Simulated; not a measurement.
Take a crystal in which Zr has been replaced by Ag on all its sites, with the cell rescaled by a rough guess (in some cases also distorted within its space group) and nothing relaxed:

```xyz
4
Lattice="3.3589 0.0000 0.0000 -1.6794 2.9089 0.0000 0.0000 0.0000 9.4313" Properties=species:S:1:pos:R:3 pbc="T T T"
Ag    1.6794    0.9696    6.0094
Ag    0.0000    1.9393    3.4219
Br    1.6794    0.9696    1.6881
Br    0.0000    1.9393    7.7433
```

Level of theory: DFT PBE, scalar-relativistic, plane waves, PAW.

Plane waves to 420 eV, a k mesh through Γ of 15×15×6 on the computed 4-atom cell and Gaussian smearing (0.10 eV); no spin polarisation.

Task: Will this cell want to expand or contract, and how hard?

Result: The pressure is 8.0 GPa (positive in compression), so the cell would expand.

Task: Is it a metal on this mesh?

Result: Yes, a band crosses the Fermi level.

Task: What is its energy against the elements in their standard states?

Result: +0.139 eV/atom at this unrelaxed geometry, with the elements in the same functional.

The cell holds layers, and where no dispersion correction was added their binding is poorly described.

This form isn't the usual stable structure of the compound.

Run times: 3 timed runs behind this took 4.6 to 39 s of wall time each, on one thread (processor not recorded). Of these: PBE single point, 39 s. Launch command of the longest: `dft run input.yaml --threads 1 --pin off --max-ram 1331MiB --backend cpu --events-out ev --progress --plain --runs-dir out`. The program was a development build.
